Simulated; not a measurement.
## ZnS with Br replacing S — gradients around a point defect

Defect: Br replacing S, cell charge +1, 54 atoms; a supercell of ZnS (zinc blende type, F-43m) built from a COD entry, with the ions relaxed around the defect (PBE).

Space group F-43m (No. 216); a = 16.2435 Å.

```
site  Wyckoff  site symmetry       x       y       z
 Zn1      16e            .3m  0.4065  0.0935  0.4065
 Zn3      24g           2.mm  0.7500  0.0837  0.7500
 Zn5      48h            ..m  0.7515  0.9170  0.5830
Zn14       4d           -43m  0.7500  0.7500  0.7500
Zn18      16e            .3m  0.0833  0.5833  0.9167
  Br       4a           -43m  0.5000  0.0000  0.5000
 S29      48h            ..m  0.6676  0.9988  0.6676
 S32      16e            .3m  0.8332  0.8332  0.6668
 S36      16e            .3m  0.1666  0.6666  0.8334
 S42      24f           2.mm  0.0000  0.6663  0.0000
```

One atom of each set is listed; the run and its k-mesh use a cell of 54 atoms with edges of 11.49, 11.49, 11.49 Å.

All values are calculated (DFT, PBE, plane waves and PAW (field gradients read without the response of the frozen cores, which leaves them typically 4 to 6 % off), scalar-relativistic, 420 eV cutoff, Γ-centred 3×3×3 k-points, Fermi–Dirac smearing 0.01 eV, cell charge +1), not measured.

C_Q = eQV_zz/h, which is 24.18 MHz for Q = 1 b and V_zz = 10²¹ V/m²; η = (V_xx − V_yy)/V_zz.

Moments used: Q(79Br) = 308.7 mb; Q(67Zn) = 122.0 mb; Q(33S) = -69.40 mb.

Problem. What gradients do the nuclei at and around the defect feel?

Solution. The run is not spin-polarised.

```
site  atoms alike  distance (Å)  to the next image (Å)  V_zz (10²¹ V/m²)     η  C_Q (MHz)
  Br            1          0.00                  11.49              0.00     –          0
 Zn1            4          2.63                   9.46              8.71  0.00       25.7
 S29           12          3.85                   7.64              1.33  0.12      -2.24
 Zn5           12          4.51                   8.00             -0.67  0.66      -1.97
 S42            6          5.42                   8.56              0.22  0.54     -0.362
 Zn3            6          5.90                   5.90              0.34  0.01       1.00
 S32            4          6.63                   6.63            -0.057  0.00      0.096
Zn18            4          7.03                   7.03             0.056  0.00      0.164
```

The nearest sites are listed, then the nearest (where missing) and the farthest of each element: 8 of 10 sites, with |V_zz| up to 0.18 on the others.

In the pure host every site is cubic and has no gradient, so all of these come from the defect and its images.

The impurity has 4 Zn at 2.63 Å.

The defect repeats with the cell of 54 atoms, so it feels its images. Zn3, S32 and Zn18 lie about as near to a second image as to the first, so V_zz and η there (zeros too) aren't those beside a lone defect. The relaxation keeps the site symmetry -43m of the start, so the impurity can't leave its site; a start off the site could end lower. A uniform background compensates the cell's charge.

The relaxation (4 steps) took 60 s of wall time (3.4 min of CPU time) and 6.3 GiB at its peak, on 4 threads of AMD EPYC 9R45 (Zen 5) (x86_64; 16 cores open to the job, memory cap 8.0 GiB, no GPU), a shared host with a load of 0.2 a core.
